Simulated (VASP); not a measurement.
# CdF₂: band structure

CdF₂, Fm-3m (no. 225), 3 atoms in the cell. TB-mBJ; PAW potentials Cd, F (PBE set).

k points a path segment: 32; Route: KPOINTS_OPT.

## Input

INCAR.step1:
```
SYSTEM = CdF2
ISMEAR = 0 ; SIGMA = 0.03
LWAVE = .TRUE. ; LCHARG = .FALSE.
NBANDS = 36 ; PREC = Accurate
LASPH = .TRUE. ; LREAL = .FALSE.
ALGO = Normal ; EDIFF = 1E-5
NELM = 120 ; GGA_COMPAT = .FALSE.
ENCUT = 640 ; EFERMI = MIDGAP
GGA = PE
```

INCAR.step2, as INCAR.step1 but for:
```
- LWAVE = .TRUE.
- EDIFF = 1E-5
- GGA = PE
+ METAGGA = MBJ
+ LWAVE = .FALSE.
+ EDIFF = 1E-6
+ LMIXTAU = .TRUE.
+ ISTART = 1
```

KPOINTS:
```
Automatic mesh
0
Gamma
  11 11 11
  0 0 0
```

KPOINTS_OPT:
```
path GXWKGLUWLK,UX
32
line-mode
reciprocal
 0.0000000000  0.0000000000  0.0000000000  G
 0.5000000000  0.0000000000  0.5000000000  X

 0.5000000000  0.0000000000  0.5000000000  X
 0.5000000000  0.2500000000  0.7500000000  W

 0.5000000000  0.2500000000  0.7500000000  W
 0.3750000000  0.3750000000  0.7500000000  K

 0.3750000000  0.3750000000  0.7500000000  K
 0.0000000000  0.0000000000  0.0000000000  G

 0.0000000000  0.0000000000  0.0000000000  G
 0.5000000000  0.5000000000  0.5000000000  L

 0.5000000000  0.5000000000  0.5000000000  L
 0.6250000000  0.2500000000  0.6250000000  U

 0.6250000000  0.2500000000  0.6250000000  U
 0.5000000000  0.2500000000  0.7500000000  W

 0.5000000000  0.2500000000  0.7500000000  W
 0.5000000000  0.5000000000  0.5000000000  L

 0.5000000000  0.5000000000  0.5000000000  L
 0.3750000000  0.3750000000  0.7500000000  K

 0.6250000000  0.2500000000  0.6250000000  U
 0.5000000000  0.0000000000  0.5000000000  X
```

POSCAR:
```
CdF2
1.0
    0.0000000000      2.6940000000      2.6940000000
    2.6940000000      0.0000000000      2.6940000000
    2.6940000000      2.6940000000      0.0000000000
Cd F
1 2
Direct
    0.0000000000      0.0000000000      0.0000000000
    0.7500000000      0.7500000000      0.7500000000
    0.2500000000      0.2500000000      0.2500000000
```

Commands (each step's output is kept before the next begins):
```
cat potpaw_PBE.64/Cd/POTCAR potpaw_PBE.64/F/POTCAR > POTCAR
cp INCAR.step1 INCAR
mpirun -np 1 vasp_std > vasp.out
cp INCAR.step2 INCAR
mpirun -np 1 vasp_std > vasp.out
```

## Result

- Gap on the path (eV): 6.606
- Direct gap on the path (eV): 7.020
- Smallest gap over path and mesh (eV): 6.606
- Fermi level (eV): 3.661

VASP 6.6.1 took 211 s on 1 core (Intel Xeon 6975P-C (Granite Rapids)), a shared host.
